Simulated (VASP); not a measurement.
Crystal: BaC2.

```
Ba C
1.0
    -2.20352    2.20352    3.63449
     2.20352   -2.20352    3.63449
     2.20352    2.20352   -3.63449
Ba C
1 2
Cartesian
  0.0000 0.0000 0.0000
  0.0000 0.0000 3.0020
  0.0000 0.0000 4.2670
```

The cell comes from a database or a generator and needn't be the stable form of this composition.

```yaml
Program: VASP 6.6.1
Task: single point
Functional: PBEsol
Potentials_or_basis: VASP PAW PBE potentials, release 64 (Ba_sv, C)
Cutoff: 520 eV
k_mesh: 9 × 9 × 9
Occupations: fermi-dirac, width 0.05 eV
Spin: no spin polarisation
```

On this cell: pressure -1.7 GPa; largest force 0.042 eV/Å; band gap on the k mesh 1.55 eV, indirect (least direct gap 2.28 eV).

The same run follows on a disturbed copy (atoms moved at random, drawn with an rms of 0.05 Å):

```
Ba C
1.0
    -2.20352    2.20352    3.63449
     2.20352   -2.20352    3.63449
     2.20352    2.20352   -3.63449
Ba C
1 2
Direct
  0.00724 0.98409 0.99964
  0.40291 0.41242 0.99864
  0.57970 0.58688 0.00336
```

Task: What does the disturbed cell give?

Result: The energy moves by +2.9 meV/atom; pressure -1.3 GPa; largest force 0.465 eV/Å; band gap on the k mesh 1.56 eV, indirect (least direct gap 2.29 eV).

Forces on the atoms (eV/Å):
```
Ba   0.113 -0.104 -0.014
C   -0.055  0.055 -0.445
C   -0.057  0.049  0.459
```

Stress tensor (GPa, compression positive):
```
-1.65 -0.16  0.03
-0.16 -1.64  0.09
 0.03  0.09 -0.59
```

Caveats: the PAW data sets were made with another functional, which shifts forces and pressure a little; spin-orbit coupling is left out, which moves the levels of the heavy elements; an odd mesh through Γ misses points on the zone boundary, where band edges often lie; the standard files for N, O and F lose accuracy on very short bonds (some runs).

Time and hardware: of two timed runs behind this (PBEsol single point; inputs of 3 atoms), the shorter took 46 s of wall time and the longer 3.4 min, on one MPI rank of Intel Xeon 6975P-C (Granite Rapids). Launch command: `mpirun -np 1 vasp_std > vasp.out`. The hosts were shared, so the times are rough.
